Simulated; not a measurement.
The cell is COD entry 1509537, as deposited and not checked against the literature; nothing was relaxed.

A run on ScAg: DFT, PBE, all-electron LAPW, scalar-relativistic. The input:

```yaml
crystal:
  lattice:
    - [3.412, 0.0, 0.0]
    - [0.0, 3.412, 0.0]
    - [0.0, 0.0, 3.412]
  atoms:
    - { symbol: Sc, position: [0.5, 0.5, 0.5] }
    - { symbol: Ag, position: [0.0, 0.0, 0.0] }
kpoints:
  mp_grid: { grid: [10, 10, 10] }
scf:
  occupations: { method: fermi_dirac, width: 0.05 }
hamiltonian:
  xc: pbe
  pseudopotentials:
    kind: all_electron
    lapw: { basis_error: 0.0005, muffin_tin_radii: { Ag: 1.655, Sc: 1.655 } }
output:
  forces: true
  stress: true
  eigenvalues: true
```

Q: Is the run sound, and if not, why?

A: No. The input was rejected before any iteration. The typed spheres overlap: twice 1.655 Å exceeds the shortest distance, 2.955 Å; smaller radii, or none typed, cure it. It says:
```
Error: `kind: all_electron` solves this crystal on LAPW (the input types lapw, or this build lists no dataset of some species for it), and no LAPW basis is found for it: the given muffin-tin radii of Sc and Ag, or the smallest supported ones, add up to 3.310 Å, and 2.955 Å are free between these atoms; give smaller radii, or leave one out; where each species has a listed dataset, leave lapw and dirac_shells out and run without spin–orbit coupling, or set another kind (and leave the keys of all_electron out)
```
 The same cell converged in the base run, which differs by not having this change: all sphere radii typed as 1.655 A.
